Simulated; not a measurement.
Here is a calculation.

File input.yaml:

```yaml
crystal:
  lattice:
    - [0.0, 2.9785, 2.9785]
    - [2.9785, 0.0, 2.9785]
    - [2.9785, 2.9785, 0.0]
  atoms:
    - { symbol: Eu, position: [0.0, 0.0, 0.0], spin: 7.0 }
    - { symbol: S, position: [0.5, 0.5, 0.5] }
hamiltonian:
  xc: rpbe
  pseudopotentials: { kind: paw }
magnetization:
  spin_polarized: true
kpoints:
  mp_grid: { grid: [8, 8, 8] }
  band_path:
    path:
      - [[0.0, 0.0, 0.0], [0.5, 0.0, 0.5], [0.5, 0.25, 0.75], [0.375, 0.375, 0.75], [0.0, 0.0, 0.0], [0.5, 0.5, 0.5], [0.625, 0.25, 0.625], [0.5, 0.25, 0.75], [0.5, 0.5, 0.5], [0.375, 0.375, 0.75]]
      - [[0.625, 0.25, 0.625], [0.5, 0.0, 0.5]]
    npoints: 14
scf:
  occupations: { method: fermi_dirac, width: 0.05 }
  n_extra_bands: 6
output:
  forces: true
  stress: true
  eigenvalues: true
  fatbands: false
```

Potentials or basis: built-in PAW.

Launch:

```console
$ dft run input.yaml --threads 2 --pin off --max-ram 5120MiB --backend cpu --events-out ev --progress --plain --runs-dir out
```

Problem. What does it give for the band gap on the k mesh?

Solution. None (metal or under the smearing width).

Problem. Estimate the site moments.

Solution. Eu +6.77; S -0.07 μB.

Problem. Predict the absolute moment.

Solution. 7.14 μB per cell.

Levels at the corners of the path, in eV from the Fermi level:
Spin up:
```tsv
point	band 13	band 14	band 15	band 16	band 17	band 18
Γ	0.02	0.02	0.02	0.89	1.12	1.12
X	-0.35	-0.31	-0.13	-0.13	3.09	3.32
W	-0.33	-0.32	-0.28	1.93	1.93	3.62
K	-0.35	-0.31	-0.25	0.81	3.66	4.07
Γ	0.02	0.02	0.02	0.89	1.12	1.12
L	-0.34	-0.31	-0.29	2.95	3.25	3.68
U	-0.35	-0.31	-0.25	0.81	3.66	4.07
W	-0.33	-0.32	-0.28	1.93	1.93	3.62
L	-0.34	-0.31	-0.29	2.95	3.25	3.68
K	-0.35	-0.31	-0.25	0.81	3.66	4.07
U	-0.35	-0.31	-0.25	0.81	3.66	4.07
X	-0.35	-0.31	-0.13	-0.13	3.09	3.32
```
Spin down:
```csv
point,band 5,band 6,band 7,band 8,band 9,band 10,band 11,band 12
Γ,-13.50,-2.67,-2.67,-2.67,1.61,1.93,1.93,1.93
X,-13.18,-3.77,-3.01,-3.01,-0.03,3.97,4.05,4.20
W,-12.94,-3.98,-3.57,-3.57,2.31,2.31,4.17,4.25
K,-12.95,-3.96,-3.69,-3.41,1.24,3.77,4.12,4.18
Γ,-13.50,-2.67,-2.67,-2.67,1.61,1.93,1.93,1.93
L,-12.55,-5.12,-3.78,-3.78,2.94,4.04,4.04,4.14
U,-12.95,-3.96,-3.69,-3.41,1.24,3.77,4.12,4.18
W,-12.94,-3.98,-3.57,-3.57,2.31,2.31,4.17,4.25
L,-12.55,-5.12,-3.78,-3.78,2.94,4.04,4.04,4.14
K,-12.95,-3.96,-3.69,-3.41,1.24,3.77,4.12,4.18
U,-12.95,-3.96,-3.69,-3.41,1.24,3.77,4.12,4.18
X,-13.18,-3.77,-3.01,-3.01,-0.03,3.97,4.05,4.20
```

Caveat: spin-orbit coupling is left out, which moves the levels of the heavy elements; a cell with one magnetic atom can't hold antiferromagnetic order, which such compounds often take; without U or exact exchange the f levels are misplaced, which can close gaps and shift moments and volumes; the PAW data sets come from PBE, with cores solved anew for the run's functional, which leaves a small shift of forces and pressure. The state reached can hang on the start; a lower one may exist.

**The experiment to reproduce.**

“Crystal-field mediated electronic transitions of EuS up to 35 GPa”, 2022, pmc:8786971 reports, for a powder of EuS at 300 K: band gap 1.72 eV (optical).

Against the measured gap of EuS, 1.72 eV (optical; 300 K; powder; “Crystal-field mediated electronic transitions of EuS up to 35 GPa”, 2022, pmc:8786971), the calculated 0.00 eV is off by -1.72 eV. So large a miss can be the level of theory's own, or it may mean another phase, state or a wrong row. Spin-orbit coupling on Eu is left out. The value is that of RPBE on a finite k mesh, which can miss the band edges, without temperature or zero-point motion. Semilocal functionals fall short of measured gaps as a rule. The run's magnetic order (collinear spin, ferromagnetic start) needn't be the measured crystal's.

Time and hardware: the RPBE band structure behind this (2 atoms in its input) took 5.8 s of wall time on 2 threads of Arm Neoverse V1, with a peak memory of 0.38 GiB. The host was shared with other jobs. The program was a development build.
